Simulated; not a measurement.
## VAgO3: Field gradients at the nuclei

The cell is a computed structure from the Materials Project (it need not be an observed phase), atoms as given.

```cif
data_VAgO3
_symmetry_space_group_name_H-M 'C2/c'
_symmetry_Int_Tables_number 15
_cell_length_a 10.5175
_cell_length_b 9.8942
_cell_length_c 5.4718
_cell_angle_alpha 90.000
_cell_angle_beta 102.334
_cell_angle_gamma 90.000
loop_
_atom_site_label
_atom_site_type_symbol
_atom_site_symmetry_multiplicity
_atom_site_Wyckoff_symbol
_atom_site_fract_x
_atom_site_fract_y
_atom_site_fract_z
V V 8 f 0.8060 0.9148 0.7167
Ag5 Ag 4 e 0.5000 0.7324 0.7500
Ag6 Ag 4 e 0.5000 0.9118 0.2500
O9 O 8 f 0.6301 0.2719 0.6505
O10 O 8 f 0.1416 0.0536 0.5711
O13 O 8 f 0.6428 0.9091 0.6569
```

One atom of each set is listed; the run and its k-mesh use a cell of 20 atoms with edges of 7.22, 7.22, 5.47 Å.

Method: Kohn–Sham DFT, PBE, plane waves and PAW, scalar-relativistic, 420 eV cutoff, Γ-centred 3×3×4 k-points, Fermi–Dirac smearing 0.02 eV.

Conventions: |V_zz| ≥ |V_yy| ≥ |V_xx|, η = (V_xx − V_yy)/V_zz, C_Q = eQV_zz/h.

⁵¹V: I = 7/2, Q = -52.00 mb; ¹⁷O: I = 5/2, Q = -25.58 mb. Nuclear quadrupole moments: year-2017 set (Pyykkö).

| site | atoms | first shell | V_zz (10²¹ V/m²) | η | C_Q (MHz) |
| --- | --- | --- | --- | --- | --- |
| V | 4 | 4 O at 1.66–1.81 Å | -4.19 | 0.43 | 5.26 |
| Ag5 | 2 | 6 O at 2.32–2.63 Å | -3.04 | 0.17 | – |
| Ag6 | 2 | 6 O at 2.41–2.45 Å | 2.37 | 0.40 | – |
| O9 | 4 | 1 V at 1.66 Å; also 2 Ag at 2.32–2.41 Å | -4.45 | 0.23 | 2.75 |
| O10 | 4 | 2 V at 1.80–1.81 Å, angle 126°; also 1 Ag at 2.63 Å | -3.56 | 0.45 | 2.20 |
| O13 | 4 | 1 V at 1.68 Å; also 3 Ag at 2.41–2.45 Å | -3.10 | 0.13 | 1.91 |

Ag has no stable isotope with a ground-state quadrupole moment in the table, so no C_Q is given.

Without spin–orbit coupling (the program notes it for Ag) the gradients can shift by some per cent, and by up to a factor of two, as the program warns.

The run took 30 s of wall time (30 s of CPU time) and 0.84 GiB at its peak, on 1 thread of Intel Xeon 6975P-C (Granite Rapids) (x86_64; 16 cores open to the job, memory cap 2.5 GiB, no GPU), a shared host with a load of 0.4 a core.
